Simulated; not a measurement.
**SrAl2S4: ⁸⁷Sr NMR of the central transition**

Cell: a computed structure from the Materials Project (it need not be an observed phase), atoms as given.

Space group Cccm (No. 66); a = 5.9309, b = 10.5462, c = 10.5869 Å.

```
site  Wyckoff  site symmetry       x       y       z
  Sr       4b            222  0.5000  0.0000  0.7500
  Al       8l            ..m  0.5011  0.7394  0.5000
  S7       8l            ..m  0.2659  0.9108  0.5000
 S11       8k            ..2  0.2500  0.7500  0.8389
```

One atom of each set is listed; the run and its k-mesh use a cell of 14 atoms with edges of 6.05, 6.05, 10.59 Å.

Level of theory: DFT, PBE, plane waves and PAW, scalar-relativistic, 420 eV cutoff, Γ-centred 6×6×3 k-points, Fermi–Dirac smearing 0.02 eV.

⁸⁷Sr has I = 9/2 and Q = 305.0 mb (Pyykkö 2018); at 9.4 T its Larmor frequency is ν₀ = 17.4 MHz. Only the quadrupole interaction is simulated: positions count from each site's isotropic chemical shift, and shift anisotropy, dipolar and J coupling are left out.

Simulated pattern of one Sr site (static powder, Gaussian broadening 20 kHz):

(offset (kHz), height): (-289.7, 0), (-275.1, 7), (-260.5, 33), (-245.9, 49), (-231.3, 52), (-216.6, 55), (-202.0, 59), (-187.4, 63), (-172.8, 69), (-158.2, 79), (-143.6, 97), (-129.0, 100), (-114.4, 83), (-99.8, 73), (-85.2, 68), (-70.6, 65), (-56.0, 62), (-41.4, 61), (-26.8, 61), (-12.2, 60), (2.4, 56), (17.0, 50), (31.6, 52), (46.2, 57), (60.8, 67), (75.4, 87), (90.0, 99), (104.6, 70), (119.2, 52), (133.8, 32), (148.4, 6), (163.0, 0)

Q: Which |C_Q| and η does the pattern imply?

A: The pattern spans 403 kHz before broadening and its centre of gravity is at -62.1 kHz, which fixes P_Q; the places of the horns and steps fix η. That gives P_Q = 27.9 MHz, |C_Q| = 27.4 MHz and η = 0.32. The sign of C_Q can't be read from the pattern.

The largest force is 0.3 eV/Å, so the atoms aren't at the calculated equilibrium and relaxing them would move these values. Without spin–orbit coupling (the program notes it for Sr) the gradients can shift by some per cent, and by up to a factor of two, as the program warns.

Run time: the run behind this (14 atoms in its input) took 39 s on one thread of Arm Neoverse V1. Launch command: `dft run input.yaml --threads 1 --pin off --max-ram 2560MiB --backend cpu --events-out ev --progress --plain --runs-dir out`. The host was shared with other jobs. The program was a development build.
